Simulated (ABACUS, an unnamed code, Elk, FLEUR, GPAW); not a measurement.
# Fitting the PBE energy curve of Nb

```
Nb
1.0
    -1.66395    1.66395    1.66395
     1.66395   -1.66395    1.66395
     1.66395    1.66395   -1.66395
Nb
1
Direct
  0.00000 0.00000 0.00000
```

The cell was scaled at fixed shape and fractions and run with Elk, all-electron APW+lo, large basis; PBE, k mesh 11 × 11 × 11 on the cell of 1 atom, fermi-dirac occupations of 0.05 eV, no spin polarisation, no spin-orbit coupling. Energies are those that the program minimises, any entropy of the smearing included. For a metal such a mesh isn't converged to the digits shown.

```csv
V (Å³/atom),energy over the lowest row (meV/atom)
17.3224,24.32
17.6910,?
18.0595,0.00
18.4281,0.63
18.7967,8.88
19.1652,24.09
19.5338,45.62
```

Task: Fit the third-order Birch-Murnaghan form, give V0, B0 and B′, and predict the energy left open.

Result: With y = (V0/V)^(2/3), E = E0 + (9 V0 B0/16) [(y - 1)³ B′ + (y - 1)² (6 - 4y)]. Least squares through the rows shown give V0 = 18.2121 Å³/atom, E0 = -0.70 meV, B0 = 171.6 GPa (1 eV/Å³ = 160.218 GPa) and B′ = 3.38, with a largest miss of 0.02 meV. At V = 17.6910 the form with these constants gives 7.63 meV; the run gave 7.66 meV an atom. Other set-ups at this level, from all their volumes (Å³/atom, GPa): ABACUS, PseudoDojo NC SR 0.4.1 PBE standard, plane waves: V0 18.237, B0 171.2; the unnamed code, unnamed-code PAW (earlier soft set): V0 18.209, B0 171.4; FLEUR, all-electron, FLAPW: V0 18.211, B0 171.4; GPAW, GPAW PAW data sets (gpaw-data 1.2.1): V0 18.135, B0 171.9. Measured volume: 17.9 Å³/atom (arxiv:1906.07796), so the fit lies +1.7 % from it. Measured modulus: 169 GPa (arxiv:1910.08312), so the fit lies +1.5 % from it. The runs are for a static lattice.

The curve is steeper on compression than on expansion, as the positive B′ requires. Squeezing the cell raises the kinetic energy of the valence electrons and the overlap repulsion with the semicore shells faster than the 4d bonding can repay. The high modulus reflects niobium's place in group 5, where the d band is nearly half full and mainly bonding states are occupied. The omitted energy is recovered closely, but that point lies between fitted volumes, so it supports the interpolation and not an extrapolation to high pressure.

The other set-ups differ from this fit in volume by much less than the measured value does, so the excess volume probably belongs mainly to PBE, whose gradient correction tends to weaken bonding in 4d metals. Zero-point and thermal motion would normally expand the lattice further and soften it, widening the disagreement in volume while lowering the modulus towards experiment. The close agreement in modulus may therefore owe something to cancelling errors.

Wall-clock times, where recorded: PBE equation of state in the unnamed code, 5.6 s on one thread, on Intel Xeon processors. The times give a sense of scale. The hosts were shared, so the times are rough. The unnamed code was a development build.
